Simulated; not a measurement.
**Calculated ¹³⁵Ba nuclear quadrupole resonance for BaAlGaO₄**

Cell: a computed structure from the Materials Project (it need not be an observed phase), atoms as given.

Space group C2 (No. 5); a = 9.2951, b = 5.3053, c = 9.0905 Å, β = 91.00°.

```csv
site,Wyckoff,site symmetry,x,y,z
Ba,4c,1,0.4996,0.5033,0.7537
Al,4c,1,0.6657,0.0116,0.9472
Ga,4c,1,0.3349,0.0068,0.4476
O7,4c,1,0.3419,0.0416,0.2461
O9,2b,2,0.5000,0.8300,0.5000
O10,4c,1,0.1661,0.8357,0.4839
O12,2a,2,0.5000,0.1458,0.0000
O13,4c,1,0.3176,0.6856,0.0111
```

One atom of each set is listed; the run and its k-mesh use a cell of 14 atoms with edges of 5.35, 5.35, 9.09 Å.

The numbers come from a DFT calculation (r2SCAN, plane waves and PAW, scalar-relativistic, 500 eV cutoff, Γ-centred 5×5×3 k-points, Fermi–Dirac smearing 0.02 eV).

¹³⁵Ba: I = 3/2, Q = 153.0 mb (year-2017 value). Static lattice, zero field.

(1) At which frequencies do the ¹³⁵Ba NQR lines lie?

(2) And for Ba-137 (I = 3/2, Q = 236.0 mb) on Ba?

Answers

(1) For I = 3/2 there is one line, ν = (|C_Q|/2)(1 + η²/3)^½.

| site | atoms | V_zz (10²¹ V/m²) | C_Q (MHz) | η | line frequencies (MHz) |
| --- | --- | --- | --- | --- | --- |
| Ba | 2 | -13.47 | -49.8 | 0.37 | 25.5 |

(2) C_Q scales with Q to -76.9 MHz, with lines at 39.3 MHz.

The largest force is 0.3 eV/Å, so the atoms aren't at the calculated equilibrium and relaxing them would move these values. Without spin–orbit coupling (the program notes it for Ba) the gradients can shift by some per cent, and by up to a factor of two, as the program warns.

Hardware: 1 thread of AMD EPYC 9R45 (Zen 5) (x86_64; 90 cores open to the job, memory cap 2.5 GiB, no GPU), a shared host with a load of 0.6 a core. Wall time 49 s, CPU time 49 s, peak memory 1.1 GiB.
